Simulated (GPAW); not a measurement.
Crystal: CsAu.

```xyz
2
Lattice="4.2580 0.0000 0.0000 0.0000 4.2580 0.0000 0.0000 0.0000 4.2580" Properties=species:S:1:pos:R:3 pbc="T T T"
Au    0.0000    0.0000    0.0000
Cs    2.1290    2.1290    2.1290
```

* Program: GPAW 26.7.0
* Task: single point
* Functional: PBE
* Potentials or basis: GPAW PAW data sets (gpaw-data 1.2.1)
* Cutoff: 600 eV
* Basis: pw
* k mesh: 6 × 6 × 6
* Occupations: fermi-dirac, width 0.05 eV
* Spin: no spin polarisation

On this cell: pressure 1.1 GPa; largest force zero by symmetry; band gap on the k mesh 0.91 eV, indirect (least direct gap 1.51 eV).

The same run follows on a disturbed copy (atoms moved at random, drawn with an rms of 0.05 Å):

```
CELL_PARAMETERS angstrom
4.25800 0.00000 0.00000
0.00000 4.25800 0.00000
0.00000 0.00000 4.25800
ATOMIC_POSITIONS crystal
Au 0.99058 0.99502 0.00343
Cs 0.50169 0.50580 0.48972
```

What does the disturbed cell give?

The energy moves by +1.9 meV/atom; pressure 1.1 GPa; largest force 0.086 eV/Å; band gap on the k mesh 0.93 eV, indirect (least direct gap 1.53 eV).

Forces on the atoms (eV/Å):
```
Au   0.046  0.045 -0.057
Cs  -0.047 -0.045  0.057
```

Caveats: with these Cu and Au data sets, volumes or pressures lay over 1.5 % or 2 GPa off other programs in two to four cells of ten; spin-orbit coupling is left out, which moves the levels of the heavy elements.

A k mesh can miss the band edges.

Time and hardware: of two timed runs behind this (PBE single point; inputs of 2 atoms), the shorter took 14 s of wall time and the longer 63 s, on one thread of Arm Neoverse V2. The hosts were shared with other jobs.
